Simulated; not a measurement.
# CuF2 (P4/mmm): notebook

The runs below take CuF2 through band structure, single point, equation of state, with r2SCAN.

All numbers are computed with an electronic-structure code; they aren't measurements. Logs are shortened: lines on timing, memory, paths and dates and some standing lists are left out, and cuts for length are marked.

### Step 1. The structure

Symmetry: P4/mmm, No. 123, tetragonal system. Conventional cell: a = 3.747 Å, b = 3.747 Å, c = 3.607 Å, α = 90.00°, β = 90.00°, γ = 90.00°. Cu (site symmetry 4/mmm) is surrounded by 4 F at 1.87 Å. F (site symmetry mmm) has 2 Cu at 1.87 Å as nearest neighbours.

The cell comes from a database or a generator and needn't be the stable form of this composition.

### Step 2. Band structure, r2SCAN

Input file input.yaml:

```yaml
crystal:
  lattice:
    - [3.747011, 0.0, 0.0]
    - [0.0, 3.747011, 0.0]
    - [0.0, 0.0, 3.607305]
  atoms:
    - { symbol: Cu, position: [0.0, 0.0, 0.0] }
    - { symbol: F, position: [0.0, 0.5, 0.0] }
    - { symbol: F, position: [0.5, 0.0, 0.0] }
hamiltonian:
  xc: r2scan
  pseudopotentials: { kind: paw }
kpoints:
  mp_grid: { grid: [7, 7, 7] }
  band_path:
    path:
      - [[0.0, 0.0, 0.0], [0.0, 0.5, 0.0], [0.5, 0.5, 0.0], [0.0, 0.0, 0.0], [0.0, 0.0, 0.5], [0.0, 0.5, 0.5], [0.5, 0.5, 0.5], [0.0, 0.0, 0.5]]
      - [[0.0, 0.5, 0.0], [0.0, 0.5, 0.5]]
      - [[0.5, 0.5, 0.0], [0.5, 0.5, 0.5]]
    npoints: 14
scf:
  occupations: { method: fermi_dirac, width: 0.05 }
  n_extra_bands: 7
output:
  forces: true
  stress: true
  eigenvalues: true
  fatbands: false
  write_density: true
  write_potential: true
  elf: true
  volumetric_format: npy
```

Potentials or basis: built-in PAW.

Command:

```bash
$ dft run input.yaml --threads 2 --pin off --max-ram 5632MiB --backend cpu --events-out ev --progress --plain --runs-dir out
```

The log of the run:

```text
Warning: RAYON_NUM_THREADS=2 ignored (pool sized by the plan → 2); use --threads N
scf.n_extra_bands = 7 over 17 filled bands (N_el = 33.0): the run solves 24 bands
Engine: dft, x86_64-unknown-linux-gnu
Pseudopotentials: kind: paw
Pseudopotential: Cu, paw, valence charge 19, recommended cutoff 500 eV (meta_gga), Cu.paw
Pseudopotential: F, paw, valence charge 7, recommended cutoff 500 eV (meta_gga), F.paw
Functional definition: r2SCAN
  parameter k0 = 0.174
  parameter k1 = 0.065
  parameter a1 = 4.9479
  exchange = r2scan_x(k0 = k0, k1 = k1, a1 = a1)
  correlation = r2scan_c
Crystal: 3 atoms, lattice volume = 50.647 Å³
Basis set: ecut = 500 eV, 1293 PW (Γ), exchange–correlation on 120×120×108 points (64 copies of the dense FFT grid, shifted against one another)
Bands: 24, of which v1, the nominal top of the filled ones, is band 17 counted from 1 (16 counted from 0)
Symmetry: 16 space group operations
Space group: P4/mmm (ITA 123), of the structure as read, at distance tolerance 3.7e-5 Å
k-points: 40 of 343
Non-local potential: Cu, projectors of the file, l = 0: 3, l = 1: 2, l = 2: 3, l = 3: 1
Non-local potential: F, projectors of the file, l = 0: 2, l = 1: 2, l = 2: 1
PAW form: soft (Blöchl's): semilocal exchange-correlation on the pseudo side does not see the compensation charge
PAW frozen core: Cu, regenerated for the run's functional (the file was generated under x = pbe(κ = 0.804, μ = 0.2195149727645171), c = pbe(β = 0.06672455060314922))
PAW frozen core: F, regenerated for the run's functional (the file was generated under x = pbe(κ = 0.804, μ = 0.2195149727645171), c = pbe(β = 0.06672455060314922))
PAW one-centre angular grid: Cu, 590 points (default); XC on 160 Gauss nodes
PAW one-centre angular grid: F, 302 points (default); XC on 160 Gauss nodes
Initial density: superposition of atomic densities (neutral atoms: chi_scale 0, normalization atom), corrected by the library's trained network
Initial wavefunctions: pseudopotential atomic-orbital guess
Functional: x = r2scan, c = r2scan; τ floored in thin density (d = 2e-4 eV/Å³)
SCF iter   1: F=—  HF=-8249.635067 eV  |F-HF|=—  |Δ(HF+E_count)|=         —  Δρ=1.30e-2  dr2=5.35e-2  dr2_τ=6.62e-2  ethr=1.77e-3  ⟨swp⟩=5.7  Hψ=4517  notcnv=0  defer=24
preconditioner: auto → Resta (q_TF=auto, 2.540 Å⁻¹)  ε∞=3.0  [insulator: Δε(μ)=0.230 eV  Ē_g=18.652 eV  σ=0.050 eV  W_gap=0.81  n_scr=18 (ndim 8)  ℏωp=26.1 eV  f_vac=0.385  D(μ)=0.73/eV (n_scr^D=0)  ε∞_Penn≈3.0]
SCF iter   2: F=—  HF=-8249.656406 eV  |F-HF|=—  |Δ(HF+E_count)|=   2.13e-2  Δρ=4.39e-3  dr2=5.87e-3  dr2_τ=1.07e-3  ethr=1.62e-4  ⟨swp⟩=2.6  Hψ=2037  notcnv=0  defer=70
SCF iter   3: F=—  HF=-8249.655664 eV  |F-HF|=—  |Δ(HF+E_count)|=   7.41e-4  Δρ=4.26e-3  dr2=4.29e-3  dr2_τ=2.89e-4  ethr=1.78e-5  ⟨swp⟩=2.0  Hψ=1755  notcnv=0  defer=70
SCF iter   4: F=—  HF=-8249.655056 eV  |F-HF|=—  |Δ(HF+E_count)|=   6.08e-4  Δρ=1.26e-3  dr2=7.16e-4  dr2_τ=5.84e-5  ethr=1.30e-5  ⟨swp⟩=2.0  Hψ=1109  notcnv=0  defer=70
SCF iter   5: F=—  HF=-8249.654926 eV  |F-HF|=—  |Δ(HF+E_count)|=   1.31e-4  Δρ=2.11e-4  dr2=4.19e-5  dr2_τ=1.06e-6  ethr=2.17e-6  ⟨swp⟩=1.0  Hψ=890  notcnv=0  defer=70
SCF iter   6: F=—  HF=-8249.654923 eV  |F-HF|=—  |Δ(HF+E_count)|=   3.18e-6  Δρ=1.23e-4  dr2=4.50e-6  dr2_τ=1.48e-7  ethr=1.27e-7  ⟨swp⟩=2.2  Hψ=1315  notcnv=0  defer=70
SCF iter   7: F=-8249.654922 eV  HF=-8249.654922 eV  |F-HF|=2.33e-8  |Δ(HF+E_count)|=   1.60e-7  Δρ=1.06e-5  dr2=3.54e-8  dr2_τ=2.64e-9  ethr=3.03e-10  ⟨swp⟩=11.5  Hψ=6652  notcnv=0
SCF 1 converged in 7 iterations: F = -8249.654922 eV  dr2 = 3.54e-8
NSCF: frozen V_eff on 129 k-points
SCF converged after 7 iterations
Free energy (F): -8249.654922 eV
Harris-Foulkes:  -8249.654922 eV  (|F-HF|=2.33e-8)
Internal energy: -8249.647549 eV  (E = F + TS)
E sigma→0 (E₀):  -8249.651236 eV
Entropy (-TS):   -0.007374 eV (-2.458 meV/atom)
Fermi energy:    1.548853 eV
--- Per-component energies (eV) ---
  E_band       = -771.241455
  E_kinetic    = 708.286485
  E_local      = -7709.347641  (includes V_loc(G=0)·N_el)
  E_nonlocal   = 542.130680
  E_hartree    = 3319.435564
  E_xc         = -238.697131
  E_vxc        = -351.454721  (∫ρ·V_xc dr)
  E_paw        = -2082.032522  (= ΣΔE_a)
  E_vpaw       = -625.240204  (= ΣTr[D̂ρ^β])
  E_aug_tail   = 0.002274  (compensation charges beyond the density's cutoff)
  E_vtau       = 25.506729  (kinetic-family band-sum trace: ∫τ·v_τ [+ j·A + Jᵃ·Aᵃ] dr)
  E_ewald      = -2789.061366
  E_core_change = -0.363891  (= ΣΔE_core)
  E_smearing   = -0.007374  (= −TS)
  E_closure    = -0.000000  (closes the sum)
  Σ components = -8249.654922   (vs F -8249.654922, Δ=0.00e0)
--- Forces (eV/Å), atoms counted from 1 ---
  atom   1  Cu     0.00000000    -0.00000000     0.00000000
  atom   2  F     -0.00000000     0.00000000     0.00000000
  atom   3  F      0.00000000     0.00000000     0.00000000
  max |Σ_I F_I| component: 6.15e-29 eV/Å
--- Stress (GPa, compression-positive) ---
       -4.607469       0.000000       0.000000
        0.000000      -4.607469       0.000000
        0.000000       0.000000      -0.562584
  P = ⅓ Tr σ = -3.2592 GPa (-32.592 kbar)
--- Band table (eV; the first three rows and the last of 40) ---
  k-point 0: bands = ["-114.3439", "-70.3784", "-70.3784", "-69.7383", "-22.4783", "-21.8057", "-3.8038", "-3.8038", "-2.1899", "-1.3598", "-1.2435", "-1.2435", "-0.8219", "-0.3277", "-0.3114", "-0.3114", "0.1315", "4.9823", "12.6069", "15.2047", "16.0986", "16.0986", "16.8313", "18.4999"]
  k-point 1: bands = ["-114.3439", "-70.3784", "-70.3784", "-69.7384", "-22.4733", "-21.8030", "-3.7934", "-3.7934", "-2.3355", "-1.4023", "-1.2396", "-1.2396", "-0.8207", "-0.3247", "-0.3247", "-0.2317", "0.1317", "5.2652", "12.5379", "13.7644", "16.1436", "16.1436", "18.4964", "18.8149"]
  k-point 2: bands = ["-114.3439", "-70.3784", "-70.3784", "-69.7385", "-22.4621", "-21.7969", "-3.7697", "-3.7697", "-2.6192", "-1.4962", "-1.2306", "-1.2306", "-0.8181", "-0.3549", "-0.3549", "-0.0519", "0.1322", "6.0680", "10.9350", "13.8904", "16.2552", "16.2552", "18.4096", "19.6093"]
  k-point 39: bands = ["-114.3439", "-70.3789", "-70.3789", "-69.7386", "-21.9914", "-21.9573", "-5.6079", "-4.7523", "-3.7380", "-2.7651", "-2.7214", "-0.5989", "0.3978", "0.4602", "0.5827", "0.6068", "3.0979", "7.7904", "12.3361", "12.9988", "14.1658", "14.6913", "16.2177", "16.4282"]
```

It took 6.7 s on 2 threads of AMD EPYC 7R43 (Zen 3), shared host; peak memory 0.51 GiB.

What came out:

```yaml
Free_energy: -8249.6549 eV
Pressure: -3.3 GPa
Band_gap_on_the_k_mesh: none (metal or under the smearing width)
```

Levels at the corners of the path, in eV from the Fermi level:
```csv
point,band 13,band 14,band 15,band 16,band 17,band 18,band 19,band 20,band 21,band 22
Γ,-2.37,-1.88,-1.86,-1.86,-1.42,3.43,11.06,13.66,14.55,14.55
X,-1.85,-1.81,-1.21,-0.87,-0.30,6.24,8.14,13.02,15.09,15.56
M,-1.64,-1.07,-0.87,-0.87,1.69,8.14,9.82,9.82,11.35,12.22
Γ,-2.37,-1.88,-1.86,-1.86,-1.42,3.43,11.06,13.66,14.55,14.55
Z,-2.36,-1.93,-1.93,-1.46,-1.42,6.22,6.94,14.13,14.29,14.83
R,-1.92,-1.45,-1.21,-0.92,-0.06,6.39,9.78,9.98,13.00,16.77
A,-1.11,-1.05,-0.91,-0.91,1.70,6.12,11.01,11.87,12.96,12.96
Z,-2.36,-1.93,-1.93,-1.46,-1.42,6.22,6.94,14.13,14.29,14.83
X,-1.85,-1.81,-1.21,-0.87,-0.30,6.24,8.14,13.02,15.09,15.56
R,-1.92,-1.45,-1.21,-0.92,-0.06,6.39,9.78,9.98,13.00,16.77
M,-1.64,-1.07,-0.87,-0.87,1.69,8.14,9.82,9.82,11.35,12.22
A,-1.11,-1.05,-0.91,-0.91,1.70,6.12,11.01,11.87,12.96,12.96
```

Caveat: an odd number of electrons without spin polarisation forces a metal; a magnetic or distorted state may lie lower; the run has no spin polarisation; semilocal functionals often make such compounds metallic where correlation or magnetic order opens a gap, which also shifts bond lengths; the PAW data sets come from PBE, with cores solved anew for the run's functional, which leaves a small shift of forces and pressure. With open d or f shells a metallic result of r2SCAN can be an artefact of self-interaction; +U or a hybrid may open a gap.

(Part 1 of 2 ends here.)
